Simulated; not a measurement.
Here is a calculation.

File input.yaml:

```yaml
crystal:
  lattice:
    - [0.0, 2.732, 2.732]
    - [2.732, 0.0, 2.732]
    - [2.732, 2.732, 0.0]
  atoms:
    - { symbol: As, position: [0.5, 0.5, 0.5] }
    - { symbol: Sc, position: [0.0, 0.0, 0.0] }
hamiltonian:
  xc: lda
  pseudopotentials: { kind: paw }
kpoints:
  mp_grid: { grid: [6, 6, 6] }
scf:
  occupations: { method: fermi_dirac, width: 0.05 }
output:
  forces: true
  stress: true
elastic:
  mode: relaxed_ion
  stencil: two_point
```

Potentials or basis: built-in PAW.

Run with:

```console
$ dft run input.yaml --threads 2 --pin off --max-ram 5632MiB --backend cpu --events-out ev --progress --plain --runs-dir out
```

Question: What does it give for the elastic constants C11, C12, C44?

Answer: 162, 33, 35 GPa.

Question: Predict the Voigt bulk modulus.

Answer: 76 GPa.

Question: Estimate the pressure.

Answer: -5.3 GPa.

Question: Estimate the band gap on the k mesh.

Answer: None (metal or under the smearing width).

Elastic tensor in Voigt notation (GPa, in the Cartesian axes of the cell as first typed):
```
162  33  33   0   0   0
 33 162  33   0   0   0
 33  33 162   0   0   0
  0   0   0  35   0   0
  0   0   0   0  35   0
  0   0   0   0   0  35
```

Caveat: the cell is more than 3 GPa from zero pressure, which shifts response properties; elastic constants of metals need much finer meshes, so these are rough; the PAW data sets come from PBE, with cores solved anew for the run's functional, which leaves a small shift of forces and pressure.

Cost: the LDA elastic-constant run behind this (2 atoms in its input) took 3.9 s (wall time) on 2 threads of Intel Xeon Platinum 8259CL (Skylake/Cascade Lake), with a peak memory of 0.39 GiB. The host was shared, so the time is rough. The program was a development build.
